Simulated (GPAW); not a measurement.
A run of GPAW 26.7.0 is set up as follows.

File run.py:

```python
from ase import Atoms
from ase.calculators.mixing import SumCalculator
from ase.filters import FrechetCellFilter
from ase.io import write
from ase.optimize import FIRE
from dftd4.ase import DFTD4
from gpaw import GPAW, PW, setup_paths

setup_paths.insert(0, '.')

atoms = Atoms(['Br', 'K'],
              cell=[[0.0, 3.3, 3.3],
                    [3.3, 0.0, 3.3],
                    [3.3, 3.3, 0.0]],
              scaled_positions=[[0.5, 0.5, 0.5],
                                [0.0, 0.0, 0.0]],
              pbc=True)

calc = GPAW(mode=PW(600),
            xc='PBEsol',
            kpts={'size': (7, 7, 7), 'gamma': True},
            occupations={'name': 'fermi-dirac', 'width': 0.05},
            nbands=16,
            convergence={'density': 1e-05, 'forces': 0.0001},
            maxiter=150,
            txt='gpaw.txt')
atoms.calc = SumCalculator([calc, DFTD4(method='pbesol')])
opt = FIRE(FrechetCellFilter(atoms), trajectory='relax.traj', logfile='-')
done = opt.run(fmax=0.05, steps=60)
calc.write('gs.gpw')
write('result.traj', atoms)
print('Converged:', done)
print('Cell:', atoms.cell.cellpar().round(4))
print('Volume:', round(atoms.get_volume(), 4))
print(atoms.get_scaled_positions().round(5))
```

Potentials or basis: PAW data sets generated in the run's folder for this functional, pw.

Run with:

```sh
$ gpaw-setup -f PBEsol Br K
$ OMP_NUM_THREADS=1 python run.py
```

Q: Predict the space group after relaxing (to 0.05 Å).

A: Fm-3m (No. 225).

Q: Predict the band gap on the k mesh.

A: 4.39 eV, direct.

Q: What does it give for the relaxed volume?

A: 34.46 Å³/atom.

Q: Predict the relaxed cell.

A: a = 4.602 Å, b = 4.602 Å, c = 4.602 Å, α = 60.00°, β = 60.00°, γ = 60.00°.

Final structure:
```cif
data_structure
_symmetry_space_group_name_H-M 'P 1'
_symmetry_Int_Tables_number 1
_cell_length_a 4.6022
_cell_length_b 4.6022
_cell_length_c 4.6022
_cell_angle_alpha 60.000
_cell_angle_beta 60.000
_cell_angle_gamma 60.000
_cell_volume 68.93
loop_
_atom_site_label
_atom_site_type_symbol
_atom_site_fract_x
_atom_site_fract_y
_atom_site_fract_z
_atom_site_occupancy
Br1 Br 0.50000 0.50000 0.50000 1
K1 K 0.00000 0.00000 0.00000 1
```

Caveat: the real-space grid changes only in steps as the cell moves. As with any semilocal functional, this PBEsol gap is likely too small.

Run time: the PBEsol+D4 cell relaxation behind this (2 atoms in its input) took 2.2 min on one thread of Intel Xeon Platinum 8488C (Sapphire Rapids). The host was shared, so the time is rough.
